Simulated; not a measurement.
## Strain response of PIr$_{2}$

Theory: DFT PBE, scalar-relativistic, plane waves, PAW. Run with 420 eV cutoff, 10×10×6 k-mesh, Gaussian smearing of 0.10 eV, no spin polarisation.

Starting point, cell and atoms relaxed:

```yaml
crystal:
  lattice:
    - [2.79296, 2.79296, 0.00000]
    - [-2.79296, 2.79296, 0.00000]
    - [0.00000, 0.00000, 5.58591]
  atoms:
    - { symbol: P, position: [0.00000, 0.00000, 0.00000] }
    - { symbol: P, position: [0.50000, 0.50000, 0.50000] }
    - { symbol: Ir, position: [0.00000, 0.50000, 0.75000] }
    - { symbol: Ir, position: [0.50000, 0.00000, 0.75000] }
    - { symbol: Ir, position: [0.50000, 0.00000, 0.25000] }
    - { symbol: Ir, position: [0.00000, 0.50000, 0.25000] }
```

Deformation: c alone is stretched, the rest of the cell is held and the atoms relax, all within the symmetry that the strain leaves. Energies are extrapolated to zero smearing. On this cell's mesh the reference holds a stress of up to 0.39 GPa.

Spin–orbit coupling is left out, which can shift energies with elements as heavy as these.

```csv
strain (%),ΔE (meV/atom),a (Å),b (Å),c (Å)
-4.5,59.1,3.950,3.950,5.335
-3.0,24.5,3.950,3.950,5.418
-1.5,5.5,3.950,3.950,5.502
+0.0,0.0,3.950,3.950,5.586
+1.5,6.1,3.950,3.950,5.670
+3.0,22.1,3.950,3.950,5.753
+4.5,46.7,3.950,3.950,5.837
```

Question: What stiffness (1/V) d²E/dε² at zero strain does a cubic fit over all points give?

Answer: A cubic fit gives (1/V) d²E/dε² = 577 GPa at zero strain (the elastic constant along c at held a and b).

Timing: 7 of the runs behind this (PBE single point; inputs of 6 atoms) needed 14 to 24 s of wall time each (median 17 s), on one thread (processor not recorded). Launch command of the longest: `dft run input.yaml --threads 1 --pin off --max-ram 1331MiB --backend cpu --events-out ev --progress --plain --runs-dir out`. The program was a development build.
